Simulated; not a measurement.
Input file:

```yaml
crystal:
  lattice:
    - [4.7899969445, 0.0, 0.0]
    - [-2.3949984723, 4.148259038, 0.0]
    - [0.0, 0.0, 7.8993184606]
  atoms:
    - { symbol: Sr, position: [0.0, 0.0, 0.0] }
    - { symbol: Cd, position: [0.3333333333, 0.6666666667, 0.6322585716] }
    - { symbol: Cd, position: [0.6666666667, 0.3333333333, 0.3677414284] }
    - { symbol: Sb, position: [0.3333333333, 0.6666666667, 0.2500366431] }
    - { symbol: Sb, position: [0.6666666667, 0.3333333333, 0.7499633569] }
basis:
  ecutwfc: 420
kpoints:
  mp_grid: { grid: [12, 12, 6] }
hamiltonian:
  xc: pbe
scf:
  occupations: { method: gaussian, width: 0.1 }
output:
  forces: true
  stress: true
  eigenvalues: true
  write_density: true
  write_potential: true
  elf: true
  volumetric_format: npy
relax:
  adjacent_minimum: "off"
  f_tol: 0.005
  max_steps: 80
  cell: { stress_tol: 0.05 }
```

Run as
```bash
dft run input.yaml --threads 1 --pin off --max-ram 2560MiB --backend cpu --events-out ev --progress --plain --runs-dir out
```

These are results of DFT PBE, scalar-relativistic, plane waves, PAW, not measurements.

Part of what the program printed, abridged (iterations and final results):

```
SCF iter   1: F=—  HF=-33024.703200 eV  |F-HF|=—  |Δ(HF+E_count)|=         —  Δρ=1.42e-3  dr2=8.48e-3  ethr=1.77e-3  ⟨swp⟩=9.1  Hψ=21216  notcnv=0
SCF iter   2: F=—  HF=-33024.706714 eV  |F-HF|=—  |Δ(HF+E_count)|=   3.51e-3  Δρ=9.89e-4  dr2=3.27e-3  ethr=1.06e-5  ⟨swp⟩=2.1  Hψ=7647  notcnv=0
SCF iter   3: F=—  HF=-33024.706641 eV  |F-HF|=—  |Δ(HF+E_count)|=   7.31e-5  Δρ=4.07e-4  dr2=7.59e-4  ethr=4.09e-6  ⟨swp⟩=2.0  Hψ=5164  notcnv=0
SCF iter   4: F=—  HF=-33024.706699 eV  |F-HF|=—  |Δ(HF+E_count)|=   5.75e-5  Δρ=1.79e-4  dr2=1.79e-4  ethr=9.48e-7  ⟨swp⟩=2.4  Hψ=6429  notcnv=0
SCF iter   5: F=—  HF=-33024.706737 eV  |F-HF|=—  |Δ(HF+E_count)|=   3.83e-5  Δρ=1.30e-4  dr2=8.85e-5  ethr=2.24e-7  ⟨swp⟩=2.9  Hψ=7955  notcnv=0
SCF iter   6: F=—  HF=-33024.706751 eV  |F-HF|=—  |Δ(HF+E_count)|=   1.42e-5  Δρ=4.30e-5  dr2=1.97e-5  ethr=1.11e-7  ⟨swp⟩=2.1  Hψ=5789  notcnv=0
SCF iter   7: F=—  HF=-33024.706753 eV  |F-HF|=—  |Δ(HF+E_count)|=   2.10e-6  Δρ=2.92e-5  dr2=6.74e-6  ethr=2.47e-8  ⟨swp⟩=2.0  Hψ=5230  notcnv=0
SCF iter   8: F=—  HF=-33024.706753 eV  |F-HF|=—  |Δ(HF+E_count)|=   2.61e-8  Δρ=1.41e-5  dr2=2.21e-6  ethr=8.42e-9  ⟨swp⟩=2.0  Hψ=5110  notcnv=0
SCF iter   9: F=—  HF=-33024.706753 eV  |F-HF|=—  |Δ(HF+E_count)|=   1.97e-7  Δρ=6.18e-6  dr2=3.59e-7  ethr=2.77e-9  ⟨swp⟩=2.0  Hψ=5116  notcnv=0
SCF iter  10: F=-33024.706753 eV  HF=-33024.706753 eV  |F-HF|=3.48e-9  |Δ(HF+E_count)|=   5.52e-8  Δρ=1.67e-6  dr2=6.52e-9  ethr=1.25e-10  ⟨swp⟩=13.5  Hψ=37021  notcnv=0
SCF 1 converged in 10 iterations: F = -33024.706753 eV  dr2 = 6.52e-9
relax step   1: F+E_penalty+E_count = -33024.70675323 eV  Δ(F+E_penalty+E_count) = +0.000e0 eV  max|allowed force component| = 2.560e-3 eV/Å  Δτ_max = 0.0000 Å  P = +0.009 GPa  Ω = 156.961 Å³  (10 SCF iters, dr2 threshold 1.00e-7 eV, accepted)
Initial density: handed on by an earlier stage of this run
Initial wavefunctions: pseudopotential atomic-orbital guess (no wavefunctions were taken with the density)
SCF iter   1: F=—  HF=-33024.706740 eV  |F-HF|=—  |Δ(HF+E_count)|=         —  Δρ=3.21e-6  dr2=1.57e-8  ethr=1.41e-6  ⟨swp⟩=3.1  Hψ=32654  notcnv=0
SCF iter   2: F=—  HF=-33024.706753 eV  |F-HF|=—  |Δ(HF+E_count)|=   1.28e-5  Δρ=2.01e-6  dr2=6.31e-9  ethr=1.96e-11  ⟨swp⟩=5.2  Hψ=16538  notcnv=0
SCF iter   3: F=—  HF=-33024.706753 eV  |F-HF|=—  |Δ(HF+E_count)|=  1.53e-10  Δρ=1.35e-6  dr2=3.51e-9  ethr=7.89e-12  ⟨swp⟩=1.0  Hψ=4800  notcnv=0
SCF iter   4: F=—  HF=-33024.706753 eV  |F-HF|=—  |Δ(HF+E_count)|=   1.65e-9  Δρ=3.83e-7  dr2=5.62e-10  ethr=4.39e-12  ⟨swp⟩=2.6  Hψ=7475  notcnv=0
SCF iter   5: F=—  HF=-33024.706753 eV  |F-HF|=—  |Δ(HF+E_count)|=  4.15e-10  Δρ=3.16e-7  dr2=2.20e-10  ethr=1.00e-12  ⟨swp⟩=2.0  Hψ=5853  notcnv=0
SCF iter   6: F=-33024.706753 eV  HF=-33024.706753 eV  |F-HF|=7.28e-12  |Δ(HF+E_count)|=  3.64e-11  Δρ=1.09e-7  dr2=3.81e-11  ethr=1.00e-12  ⟨swp⟩=6.9  Hψ=25317  notcnv=0
SCF 2 converged in 6 iterations: F = -33024.706753 eV  dr2 = 3.81e-11
SCF converged after 6 iterations
Free energy (F): -33024.706753 eV
Harris-Foulkes:  -33024.706753 eV  (|F-HF|=7.28e-12)
Internal energy: -33024.705795 eV  (E = F + TS)
E sigma→0 (E₀):  -33024.706274 eV
Entropy (-TS):   -0.000958 eV (-0.192 meV/atom)
Fermi energy:    9.173818 eV
--- Per-component energies (eV) ---
  E_band       = -1431.043957
  E_kinetic    = 1668.375160
  E_local      = -12408.611966  (includes V_loc(G=0)·N_el)
  E_nonlocal   = 993.412828
  E_hartree    = 5613.518935
  E_xc         = -803.609476
  E_vxc        = -797.878347  (∫ρ·V_xc dr)
  E_paw        = -20013.586462  (= ΣΔE_a)
  E_vpaw       = -2113.379527  (= ΣTr[D̂ρ^β])
  E_aug_tail   = 0.000023  (compensation charges beyond the density's cutoff)
  E_ewald      = -8074.204837
  E_smearing   = -0.000958  (= −TS)
--- Forces (eV/Å), atoms counted from 1 ---
  atom   1  Sr     0.00000000     0.00000000     0.00000000
  atom   2  Cd     0.00000000     0.00000000    -0.00204380
  atom   3  Cd     0.00000000     0.00000000     0.00204380
  atom   4  Sb     0.00000000     0.00000000     0.00255907
  atom   5  Sb     0.00000000     0.00000000    -0.00255907
--- Stress (GPa, compression-positive) ---
        0.021935       0.000000       0.000000
        0.000000       0.021935       0.000000
        0.000000       0.000000      -0.015890
  P = ⅓ Tr σ = 0.0093 GPa (0.093 kbar)
--- Band table (eV; the first three rows and the last of 100) ---
  k-point 0: bands = ["-93.6476", "-93.6474", "-54.7064", "-54.7064", "-54.7046", "-54.7046", "-54.7043", "-54.7023", "-26.6938", "-19.2254", "-19.2254", "-19.2253", "-19.2253", "-19.2055", "-19.2054", "-19.2051", "-19.2051", "-19.2044", "-19.2044", "-8.7520", "-8.6813", "-8.6813", "-0.8654", "-0.5664", "0.2533", "0.2533", "0.2714", "0.2714", "0.4523", "0.4523", "0.5288", "0.6387", "0.6387", "1.0457", "4.7037", "7.9900", "7.9900", "8.9097", "9.1970", "9.1970", "9.3837", "9.6760", "11.1970", "11.5101", "11.5101", "12.4070", "12.4070", "12.8600"]
  k-point 1: bands = ["-93.6476", "-93.6474", "-54.7064", "-54.7064", "-54.7046", "-54.7046", "-54.7044", "-54.7023", "-26.6938", "-19.2255", "-19.2255", "-19.2252", "-19.2252", "-19.2055", "-19.2054", "-19.2050", "-19.2050", "-19.2044", "-19.2044", "-8.7521", "-8.6813", "-8.6813", "-0.8358", "-0.5708", "0.2527", "0.2527", "0.2719", "0.2719", "0.4528", "0.4528", "0.5296", "0.6381", "0.6381", "0.9675", "4.8875", "8.0467", "8.0467", "8.4515", "9.0731", "9.0731", "9.1397", "10.2517", "11.3639", "11.5721", "11.5721", "12.3689", "12.3689", "13.0806"]
  k-point 2: bands = ["-93.6476", "-93.6474", "-54.7064", "-54.7064", "-54.7046", "-54.7046", "-54.7044", "-54.7023", "-26.6938", "-19.2256", "-19.2256", "-19.2251", "-19.2251", "-19.2056", "-19.2054", "-19.2049", "-19.2049", "-19.2045", "-19.2045", "-8.7523", "-8.6813", "-8.6813", "-0.7659", "-0.5863", "0.2514", "0.2514", "0.2729", "0.2729", "0.4540", "0.4540", "0.5333", "0.6370", "0.6370", "0.8132", "5.3261", "7.6667", "8.2094", "8.2094", "8.7929", "8.7929", "9.1608", "10.4777", "11.5941", "11.5941", "12.0583", "12.5782", "12.5782", "13.2256"]
  k-point 99: bands = ["-93.6475", "-93.6475", "-54.7066", "-54.7060", "-54.7060", "-54.7044", "-54.7028", "-54.7028", "-26.6916", "-19.2253", "-19.2251", "-19.2251", "-19.2244", "-19.2052", "-19.2052", "-19.2047", "-19.2045", "-19.2043", "-19.2043", "-8.7296", "-8.7275", "-8.7275", "-0.5225", "-0.5225", "0.3039", "0.3662", "0.4145", "0.4145", "0.4342", "0.4774", "0.4774", "0.5904", "1.3409", "1.3409", "4.7204", "4.7204", "6.2292", "6.6926", "7.6975", "7.6975", "10.7355", "10.7355", "12.4227", "12.7657", "12.7657", "13.0260", "13.7319", "13.7319"]
--- Relaxed structure (1 steps of the walk, 1 accepted, 1 SCFs on fresh bases) ---
  F+E_penalty+E_count = -33024.70675323 eV   max|allowed force component| = 2.559e-3 eV/Å   (the final SCF, on the basis selected at the relaxed cell)
  cell:  # Å, volume = 156.9606 Å³
    - [4.78999694, 0.0, 0.0]
    - [-2.39499847, 4.14825903, 0.0]
    - [0.0, 0.0, 7.8993184606]
  atoms:
    - { symbol: Sr, position: [0.0, 0.0, 0.0] }
    - { symbol: Cd, position: [0.33333333, 0.66666666, 0.6322585716] }
    - { symbol: Cd, position: [0.66666666, 0.33333333, 0.36774142] }
    - { symbol: Sb, position: [0.33333333, 0.66666666, 0.2500366431] }
    - { symbol: Sb, position: [0.66666666, 0.33333333, 0.7499633569] }
```

The relaxation met its thresholds.

Time: 3.8 min on 1 thread of Intel(R) Xeon(R) Processor @ 2.50GHz (Skylake/Cascade Lake) (shared host), peak memory 0.81 GiB.